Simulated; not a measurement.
# WS2: settings compared

One slab, WS2, is run at these levels: BLYP, PBE; tasks: relaxation of cell and atoms, single point.

All numbers are computed with an electronic-structure code; they aren't measurements. Logs are shortened: lines on timing, memory, paths and dates and some standing lists are left out, and cuts for length are marked.

## Step 1: Starting point

The cell holds a slab with vacuum, 12 atoms: a = 3.183 Å, b = 3.183 Å, c = 35.181 Å, α = 90.00°, β = 90.00°, γ = 120.00°.

## Step 2: Relaxation of cell and atoms, BLYP

File input.yaml:

```yaml
crystal:
  lattice:
    - [3.1831225544, 0.0, 0.0]
    - [-1.5915612772, 2.7566649955, 0.0]
    - [0.0, 0.0, 35.1805582101]
  atoms:
    - { symbol: W, position: [0.3333333333, 0.6666666667, 0.59231661] }
    - { symbol: W, position: [0.3333333333, 0.6666666667, 0.2234] }
    - { symbol: W, position: [0.6666666667, 0.3333333333, 0.7766] }
    - { symbol: W, position: [0.6666666667, 0.3333333333, 0.40768339] }
    - { symbol: S, position: [0.3333333333, 0.6666666667, 0.82114964] }
    - { symbol: S, position: [0.3333333333, 0.6666666667, 0.45202369] }
    - { symbol: S, position: [0.6666666667, 0.3333333333, 0.63662107] }
    - { symbol: S, position: [0.6666666667, 0.3333333333, 0.26774184] }
    - { symbol: S, position: [0.3333333333, 0.6666666667, 0.73225816] }
    - { symbol: S, position: [0.3333333333, 0.6666666667, 0.36337893] }
    - { symbol: S, position: [0.6666666667, 0.3333333333, 0.54797631] }
    - { symbol: S, position: [0.6666666667, 0.3333333333, 0.17885036] }
hamiltonian:
  xc: blyp
  pseudopotentials: { kind: paw }
kpoints:
  mp_grid: { grid: [10, 10, 1] }
scf:
  occupations: { method: fermi_dirac, width: 0.05 }
output:
  forces: true
  stress: true
  eigenvalues: true
relax:
  f_tol: 0.01
  max_steps: 40
  cell: { stress_tol: 0.05 }
```

Potentials or basis: built-in PAW.

Command:

```
$ dft run input.yaml --threads 4 --pin off --max-ram 11264MiB --backend cpu --events-out ev --progress --plain --runs-dir out
```

The program printed:

```text
Warning: RAYON_NUM_THREADS=4 ignored (pool sized by the plan → 4); use --threads N
Engine: dft, aarch64-unknown-linux-gnu
Pseudopotentials: kind: paw
Pseudopotential: W, paw, valence charge 14, recommended cutoff 420 eV (normal), W.paw
Pseudopotential: S, paw, valence charge 6, recommended cutoff 420 eV (normal), S.paw
Functional definition: BLYP
  parameter beta = 0.0042
  parameter a = 0.04918
  parameter b = 0.132
  parameter c = 0.2533
  parameter d = 0.349
  exchange = b88_x(beta = beta)
  correlation = lyp_c(a = a, b = b, c = c, d = d)
Crystal: 12 atoms, lattice volume = 308.702 Å³
Basis set: ecut = 420 eV, 6081 PW (Γ), exchange–correlation on 48×48×480 points (8 copies of the dense FFT grid, shifted against one another)
Bands: 64, of which v1, the nominal top of the filled ones, is band 52 counted from 1 (51 counted from 0)
Symmetry: 12 space group operations
Space group: P-3m1 (ITA 164), of the structure as read, at distance tolerance 6.8e-5 Å
k-points: 14 of 100
Non-local potential: W, projectors of the file, l = 0: 3, l = 1: 2, l = 2: 2, l = 3: 1
Non-local potential: S, projectors of the file, l = 0: 2, l = 1: 2, l = 2: 2
PAW form: soft (Blöchl's): semilocal exchange-correlation on the pseudo side does not see the compensation charge
PAW frozen core: W, regenerated for the run's functional, and the local potential with it (the file was generated under x = pbe(κ = 0.804, μ = 0.2195149727645171), c = pbe(β = 0.06672455060314922))
PAW frozen core: S, regenerated for the run's functional, and the local potential with it (the file was generated under x = pbe(κ = 0.804, μ = 0.2195149727645171), c = pbe(β = 0.06672455060314922))
PAW one-centre angular grid: W, 590 points (default); XC on 64 Gauss nodes
PAW one-centre angular grid: S, 110 points (default); XC on 64 Gauss nodes
Initial density: superposition of atomic densities (neutral atoms: chi_scale 0, normalization atom), corrected by the library's trained network
Initial wavefunctions: pseudopotential atomic-orbital guess
Functional: x = b88, c = lyp
SCF iter   1: F=—  HF=-48897.779860 eV  |F-HF|=—  |Δ(HF+E_count)|=         —  Δρ=8.65e-3  dr2=2.37e-1  ethr=1.77e-3  ⟨swp⟩=7.1  Hψ=3915  notcnv=0
preconditioner: auto → Resta (q_TF=auto, 2.276 Å⁻¹)  ε∞=5.7  [insulator: Δε(μ)=1.415 eV  Ē_g=8.306 eV  σ=0.050 eV  W_gap=1.00  n_scr=24 (ndim 8)  ℏωp=17.9 eV  f_vac=0.281  D(μ)=0.00/eV (n_scr^D=0)  ε∞_Penn≈5.7  vacuum switching on, ρ_ref=5.0e-3 e/Å³]
SCF iter   2: F=—  HF=-48897.740984 eV  |F-HF|=—  |Δ(HF+E_count)|=   3.89e-2  Δρ=4.36e-3  dr2=4.94e-2  ethr=2.28e-4  ⟨swp⟩=2.6  Hψ=1566  notcnv=0  defer=34
SCF iter   3: F=—  HF=-48897.739678 eV  |F-HF|=—  |Δ(HF+E_count)|=   1.31e-3  Δρ=1.64e-3  dr2=1.76e-2  ethr=4.75e-5  ⟨swp⟩=2.5  Hψ=1529  notcnv=0  defer=34
SCF iter   4: F=—  HF=-48897.739036 eV  |F-HF|=—  |Δ(HF+E_count)|=   6.42e-4  Δρ=3.72e-4  dr2=3.36e-4  ethr=1.69e-5  ⟨swp⟩=2.0  Hψ=1156  notcnv=0  defer=34
SCF iter   5: F=—  HF=-48897.739181 eV  |F-HF|=—  |Δ(HF+E_count)|=   1.45e-4  Δρ=7.64e-5  dr2=3.32e-5  ethr=3.23e-7  ⟨swp⟩=3.3  Hψ=2094  notcnv=0  defer=34
SCF iter   6: F=—  HF=-48897.739142 eV  |F-HF|=—  |Δ(HF+E_count)|=   3.90e-5  Δρ=3.16e-5  dr2=8.06e-6  ethr=3.19e-8  ⟨swp⟩=2.0  Hψ=1269  notcnv=0  defer=34
SCF iter   7: F=—  HF=-48897.739142 eV  |F-HF|=—  |Δ(HF+E_count)|=   3.79e-7  Δρ=1.63e-5  dr2=2.60e-6  ethr=7.75e-9  ⟨swp⟩=2.0  Hψ=1242  notcnv=0  defer=34
[... 379 lines left out ...]
SCF iter   5: F=-48898.254573 eV  HF=-48898.254573 eV  |F-HF|=0.00e0  |Δ(HF+E_count)|=  5.24e-10  Δρ=6.07e-8  dr2=3.58e-11  ethr=1.00e-12  ⟨swp⟩=5.6  Hψ=3995  notcnv=0
SCF 23 converged in 5 iterations: F = -48898.254573 eV  dr2 = 3.58e-11
relax step  23: F+E_penalty+E_count = -48898.25457320 eV  Δ(F+E_penalty+E_count) = +9.028e-5 eV  max|allowed force component| = 6.604e-3 eV/Å  Δτ_max = 0.0000 Å  P = +0.020 GPa  Ω = 345.464 Å³  stress off target by 4.10e-2 GPa  SCF on the basis re-selected at this cell (its energy is not comparable with the rows above)  (5 SCF iters)
basis re-selected at this cell: Δ(F+E_penalty+E_count) = +9.028e-5 eV, ΔP = +0.000 GPa vs the last step (what re-selecting the basis moved, of the pressure what is left beyond the Pulay correction that the steps carried, after the strain that the cell walked since its last selection, with what the two solves' SCF thresholds leave and, on support functions, any second-order correction that the steps lacked; it is no measure of the basis error at this ecutwfc). This SCF's stress stands 4.10e-2 GPa from its target on what of the cell is left free (relax.cell.stress_tol is 5.00e-2 GPa) and its largest allowed force component is 6.60e-3 eV/Å (relax.f_tol is 1.00e-2 eV/Å): within both
SCF converged after 5 iterations
Free energy (F): -48898.254573 eV
Harris-Foulkes:  -48898.254573 eV  (|F-HF|=0.00e0)
Internal energy: -48898.254573 eV  (E = F + TS)
E sigma→0 (E₀):  -48898.254573 eV
Entropy (-TS):   -0.000000 eV (-0.000 meV/atom)
Fermi energy:    5.868675 eV
--- Per-component energies (eV) ---
  E_band       = -1370.161875
  E_kinetic    = 2657.070293
  E_local      = -17346.972351  (includes V_loc(G=0)·N_el)
  E_nonlocal   = 235.237744
  E_hartree    = 7621.459731
  E_xc         = -1820.447536
  E_vxc        = -1616.386020  (∫ρ·V_xc dr)
  E_paw        = -39209.061849  (= ΣΔE_a)
  E_vpaw       = -542.030049  (= ΣTr[D̂ρ^β])
  E_aug_tail   = -0.000205  (compensation charges beyond the density's cutoff)
  E_ewald      = -1036.442658
  E_core_change = 0.902257  (= ΣΔE_core)
  E_smearing   = -0.000000  (= −TS)
  E_closure    = 0.000000  (closes the sum)
  Σ components = -48898.254573   (vs F -48898.254573, Δ=0.00e0)
--- Forces (eV/Å), atoms counted from 1 ---
  atom   1  W      0.00000000     0.00000000     0.00007301
  atom   2  W      0.00000000     0.00000000    -0.00111348
  atom   3  W     -0.00000000    -0.00000000     0.00111348
  atom   4  W     -0.00000000    -0.00000000    -0.00007301
  atom   5  S     -0.00000000     0.00000000     0.00531170
  atom   6  S     -0.00000000     0.00000000    -0.00453677
  atom   7  S      0.00000000    -0.00000000    -0.00390471
  atom   8  S      0.00000000    -0.00000000     0.00660375
  atom   9  S     -0.00000000     0.00000000    -0.00660375
  atom  10  S     -0.00000000     0.00000000     0.00390471
  atom  11  S      0.00000000    -0.00000000     0.00453677
  atom  12  S      0.00000000    -0.00000000    -0.00531170
  max |Σ_I F_I| component: 4.63e-18 eV/Å
--- Stress (GPa, compression-positive) ---
        0.009963       0.000000      -0.000000
        0.000000       0.009963      -0.000000
       -0.000000      -0.000000       0.040980
  P = ⅓ Tr σ = 0.0203 GPa (0.203 kbar)
--- Band table (eV; the first three rows and the last of 14) ---
  k-point 0: bands = ["-69.1434", "-69.1434", "-69.1433", "-69.1433", "-33.3564", "-33.3564", "-33.3563", "-33.3563", "-33.2807", "-33.2807", "-33.2807", "-33.2807", "-33.2804", "-33.2804", "-33.2804", "-33.2804", "-9.4028", "-9.4027", "-9.4003", "-9.4001", "-7.8993", "-7.8990", "-7.8988", "-7.8984", "-0.9448", "-0.9415", "-0.9408", "-0.9370", "2.1481", "2.1481", "2.1481", "2.1481", "2.1516", "2.1516", "2.1516", "2.1516", "3.0370", "3.0598", "3.0651", "3.0883", "3.2747", "3.2747", "3.2747", "3.2747", "3.2773", "3.2773", "3.2773", "3.2773", "5.0593", "5.0840", "5.0886", "5.1122", "7.6624", "7.6624", "7.6624", "7.6624", "7.6624", "7.6624", "7.6625", "7.6625", "7.7828", "7.7828", "7.7829", "7.7829"]
  k-point 1: bands = ["-69.1423", "-69.1423", "-69.1422", "-69.1422", "-33.3521", "-33.3521", "-33.3521", "-33.3521", "-33.3049", "-33.3049", "-33.3047", "-33.3047", "-33.2864", "-33.2864", "-33.2862", "-33.2862", "-9.2591", "-9.2590", "-9.2566", "-9.2565", "-7.8477", "-7.8475", "-7.8473", "-7.8469", "-0.7668", "-0.7636", "-0.7629", "-0.7591", "1.7764", "1.7765", "1.7798", "1.7798", "2.2900", "2.2900", "2.2935", "2.2935", "2.4736", "2.4821", "2.4842", "2.4930", "3.0536", "3.0536", "3.0562", "3.0562", "3.5965", "3.6085", "3.6112", "3.6240", "4.9583", "4.9753", "4.9784", "4.9945", "7.4660", "7.4859", "7.4887", "7.5132", "7.5478", "7.5567", "7.5576", "7.5618", "7.6586", "7.6588", "7.6599", "7.6600"]
  k-point 2: bands = ["-69.1394", "-69.1394", "-69.1393", "-69.1393", "-33.3679", "-33.3679", "-33.3676", "-33.3676", "-33.3409", "-33.3409", "-33.3409", "-33.3409", "-33.3013", "-33.3013", "-33.3011", "-33.3011", "-8.8613", "-8.8612", "-8.8589", "-8.8588", "-7.7061", "-7.7059", "-7.7055", "-7.7051", "-0.3215", "-0.3183", "-0.3178", "-0.3141", "0.9896", "0.9898", "0.9924", "0.9927", "1.7342", "1.7380", "1.7388", "1.7430", "2.5738", "2.5738", "2.5765", "2.5765", "2.6671", "2.6672", "2.6704", "2.6704", "3.5669", "3.5775", "3.5799", "3.5906", "4.5453", "4.5499", "4.5508", "4.5551", "7.1795", "7.2129", "7.2182", "7.2544", "7.4155", "7.4157", "7.4164", "7.4165", "7.6657", "7.6865", "7.6892", "7.7069"]
  k-point 13: bands = ["-69.1307", "-69.1307", "-69.1306", "-69.1306", "-33.4781", "-33.4781", "-33.4778", "-33.4778", "-33.4256", "-33.4256", "-33.4253", "-33.4253", "-33.3067", "-33.3067", "-33.3067", "-33.3067", "-7.3652", "-7.3652", "-7.3629", "-7.3629", "-7.1641", "-7.1641", "-7.1627", "-7.1627", "-0.3074", "-0.3073", "-0.3050", "-0.3048", "-0.1969", "-0.1968", "-0.1951", "-0.1949", "0.9848", "0.9849", "0.9865", "0.9867", "1.3500", "1.3505", "1.3514", "1.3522", "1.8839", "1.8846", "1.8847", "1.8857", "2.8369", "2.8370", "2.8376", "2.8377", "4.8048", "4.8052", "4.8059", "4.8064", "6.7111", "6.7113", "6.7128", "6.7130", "8.3342", "8.3419", "8.3434", "8.3508", "8.5084", "8.5136", "8.5145", "8.5191"]
--- Relaxed structure (21 steps of the walk, 21 accepted, 2 SCFs on fresh bases) ---
  F+E_penalty+E_count = -48898.25457320 eV   max|allowed force component| = 6.604e-3 eV/Å   (the final SCF, on the basis selected at the relaxed cell)
  cell:  # Å, volume = 345.4635 Å³
    - [3.2606688539853033, -1.8141665231668512e-32, 1.1489721313390054e-32]
    - [-1.6303344269926516, 2.8238220608799653, -1.0065424970028914e-32]
    - [-1.1896665824869694e-31, 4.8455520915901993e-32, 37.519598335038424]
  atoms:
    - { symbol: W, position: [0.33333333333333337, 0.6666666666666667, 0.6226997682832858] }
    - { symbol: W, position: [0.33333333333333337, 0.6666666666666667, 0.12513498321872932] }
    - { symbol: W, position: [0.6666666666666667, 0.33333333333333337, 0.8748650167812707] }
    - { symbol: W, position: [0.6666666666666667, 0.33333333333333337, 0.3773002317167141] }
    - { symbol: S, position: [0.33333333333333337, 0.6666666666666667, 0.9167444143691152] }
    - { symbol: S, position: [0.33333333333333337, 0.6666666666666667, 0.4191932023496479] }
    - { symbol: S, position: [0.6666666666666667, 0.33333333333333337, 0.6645927011086984] }
    - { symbol: S, position: [0.6666666666666667, 0.33333333333333337, 0.16701224403090034] }
    - { symbol: S, position: [0.33333333333333337, 0.6666666666666667, 0.8329877559690995] }
    - { symbol: S, position: [0.33333333333333337, 0.6666666666666667, 0.33540729889130166] }
    - { symbol: S, position: [0.6666666666666667, 0.33333333333333337, 0.5808067976503524] }
    - { symbol: S, position: [0.6666666666666667, 0.33333333333333337, 0.08325558563088477] }
```

It took 1.8 min on 4 threads of Arm Neoverse V2, shared host; peak memory 1 GiB.

Results:

```yaml
Free_energy: -48898.2546 eV
Relaxed_volume: 28.79 Å³/atom
Relaxed_cell: a = 3.261 Å, b = 3.261 Å, c = 37.520 Å, α = 90.00°, β = 90.00°, γ = 120.00°
Space_group_after_relaxing_to_0.05_Å: P-3m1 (No. 164)
Energy_gained_by_relaxing: 43.0 meV/atom
Ionic_steps: 23
Largest_force_after_relaxing: 0.007 eV/Å
Band_gap_on_the_k_mesh: 1.60 eV, indirect (least direct gap 1.90 eV)
```

Forces in eV/Å, atoms in the order of the input:
```
W    0.000  0.000  0.000
W    0.000  0.000 -0.001
W    0.000  0.000  0.001
W    0.000  0.000  0.000
S    0.000  0.000  0.005
S    0.000  0.000 -0.005
S    0.000  0.000 -0.004
S    0.000  0.000  0.007
S    0.000  0.000 -0.007
S    0.000  0.000  0.004
S    0.000  0.000  0.005
S    0.000  0.000 -0.005
```

The path:
```
step  energy change (eV)  largest force (eV/Å)  volume (Å³)
   1              0.0000                0.6621       308.70
   2             -0.1687                0.2930       349.69
   3             -0.4279                0.1031       341.44
   4             -0.4519                0.0235       344.58
   5             -0.4676                0.0193       351.25
   6             -0.4775                0.0162       358.96
   7             -0.4817                0.0346       365.40
   8             -0.4833                0.0183       368.44
   9             -0.4854                0.0092       369.91
  10             -0.4889                0.0062       369.13
  11             -0.4932                0.0214       364.76
  12             -0.4966                0.0253       361.41
  13             -0.4999                0.0184       357.47
  14             -0.5022                0.0090       354.87
  15             -0.5042                0.0150       352.51
  16             -0.5060                0.0130       350.69
  17             -0.5075                0.0073       348.95
  18             -0.5089                0.0063       347.57
  19             -0.5099                0.0051       346.62
  20             -0.5146                0.0046       346.62
  21             -0.5150                0.0203       345.42
  22             -0.5155                0.0066       345.46
  23             -0.5154                0.0066       345.46
```

Final structure:
```
CELL_PARAMETERS angstrom
3.26067 0.00000 0.00000
-1.63033 2.82382 0.00000
0.00000 0.00000 37.51960
ATOMIC_POSITIONS crystal
W 0.33333 0.66667 0.62270
W 0.33333 0.66667 0.12513
W 0.66667 0.33333 0.87487
W 0.66667 0.33333 0.37730
S 0.33333 0.66667 0.91674
S 0.33333 0.66667 0.41919
S 0.66667 0.33333 0.66459
S 0.66667 0.33333 0.16701
S 0.33333 0.66667 0.83299
S 0.33333 0.66667 0.33541
S 0.66667 0.33333 0.58081
S 0.66667 0.33333 0.08326
```

Levels at points of the mesh, in eV from the valence-band top:
```
            k point  band 49  band 50  band 51  band 52  band 53  band 54  band 55  band 56
 (0.00, 0.00, 0.00)    -0.05    -0.03    -0.02     0.00     2.55     2.55     2.55     2.55
(0.00, -0.50, 0.00)    -0.90    -0.90    -0.90    -0.90     2.34     2.34     2.34     2.34
```

Caveat: the plane-wave basis is chosen anew once the cell has moved, so the energies of steps on either side of that aren't comparable; spin-orbit coupling is left out, which moves the levels of the heavy elements; the PAW data sets come from PBE, with cores solved anew for the run's functional, which leaves a small shift of forces and pressure; without dispersion, layers of such crystals drift apart on relaxing, which shifts levels and gaps; volumes and pressures include the vacuum. BLYP gaps usually lie below the measured ones, often by a third to a half.

## Step 3: Single point, PBE

input.yaml, as its differences from that of step 2:

```diff
@@ -19,3 +19,3 @@
 hamiltonian:
-  xc: blyp
+  xc: pbe
   pseudopotentials: { kind: paw }
@@ -24,3 +24,3 @@
 scf:
-  occupations: { method: fermi_dirac, width: 0.05 }
+  occupations: { method: gaussian, width: 0.012 }
 output:
@@ -29,5 +29 @@
   eigenvalues: true
-relax:
-  f_tol: 0.01
-  max_steps: 40
-  cell: { stress_tol: 0.05 }
```

Potentials or basis: built-in PAW.

Command:

```
$ dft run input.yaml --threads 4 --pin off --max-ram 11264MiB --backend cpu --events-out ev --progress --plain --runs-dir out
```

Wall time 3.3 s (4 threads of Arm Neoverse V2, shared host); peak memory 0.9 GiB.

Results (log left out):

- Free energy: -48765.7004 eV
- Largest force: 0.232 eV/Å
- Band gap on the k mesh: 1.43 eV, indirect (least direct gap 2.11 eV)

Forces in eV/Å, atoms in the order of the input:
```
W    0.000  0.000 -0.021
W    0.000  0.000 -0.135
W    0.000  0.000  0.135
W    0.000  0.000  0.021
S    0.000  0.000  0.119
S    0.000  0.000  0.213
S    0.000  0.000  0.232
S    0.000  0.000  0.194
S    0.000  0.000 -0.194
S    0.000  0.000 -0.232
S    0.000  0.000 -0.213
S    0.000  0.000 -0.119
```

Stress tensor (GPa, compression positive):
```
0.88 0.00 0.00
0.00 0.88 0.00
0.00 0.00 1.83
```

Levels at points of the mesh, in eV from the valence-band top:
```csv
k point,band 48,band 49,band 50,band 51,band 52,band 53,band 54,band 55,band 56,band 57
"(0.00, 0.00, 0.00)",-1.89,-0.75,-0.47,-0.18,0.00,2.42,2.42,2.42,2.42,2.42
"(0.00, -0.50, 0.00)",-1.72,-1.43,-1.40,-1.37,-1.35,2.37,2.37,2.38,2.39,2.77
```

Caveat: spin-orbit coupling is left out, which moves the levels of the heavy elements. Expect the measured gap to be larger: semilocal functionals such as PBE lack the derivative discontinuity.
